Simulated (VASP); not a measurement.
Runs of VASP 6.6.1 on SiO2 (Quartz). The structure is trigonal, space group P3_121 (No. 152). The conventional cell has a = 4.908 Å, b = 4.908 Å, c = 5.425 Å, α = 90.00°, β = 90.00°, γ = 120.00°. Around Si (site symmetry 2) lie 4 O at 1.62 to 1.63 Å. O (site symmetry 1) is surrounded by 2 Si at 1.62 to 1.63 Å. 

| level | potentials or basis | gap on the mesh (eV) | pressure (GPa) | relaxed volume (Å³/atom) | largest force (eV/Å) |
| --- | --- | --- | --- | --- | --- |
| PBE+D3(BJ) | VASP PAW PBE potentials, release 64 (Si, O) | 5.84 | 0.0 | 12.58 | - |
| LDA | VASP PAW LDA potentials, release 64 (Si, O) | (a) | 0.1 | 12.20 | 0.01 |
| PBE | VASP PAW PBE potentials, release 64 (Si, O) | 5.69 | 0.0 | 13.31 | 0.01 |
| r2SCAN | VASP PAW PBE potentials, release 64 (Si, O) | 6.60 | 0.0 | (b) | 0.01 |

Alike in all rows: task relaxation of cell and atoms; no spin polarisation; cell relaxed; k mesh 6 × 6 × 5; cutoff (eV) 600; smearing gaussian 0.03 eV.

Question: Fill in the values left out.

Answer: (a) 5.83; (b) 12.64.

Caveats: an odd mesh through Γ misses points on the zone boundary, where band edges often lie; the PAW data sets were made with another functional, which shifts forces and pressure a little (some runs).

Not every run made on this cell is shown here.

Wall time of the runs with 9 atoms in the input: PBE+D3(BJ) cell relaxation, 93 s; PBE cell relaxation, 2.8 min; LDA cell relaxation, 7.2 min; r2SCAN cell relaxation, 14 min. They ran on 4 MPI ranks of various AMD EPYC and Intel Xeon processors. Launch command: `mpirun -np 4 vasp_std > vasp.out`. This isn't a like-for-like benchmark. The hosts were shared with other jobs, which can slow a run.
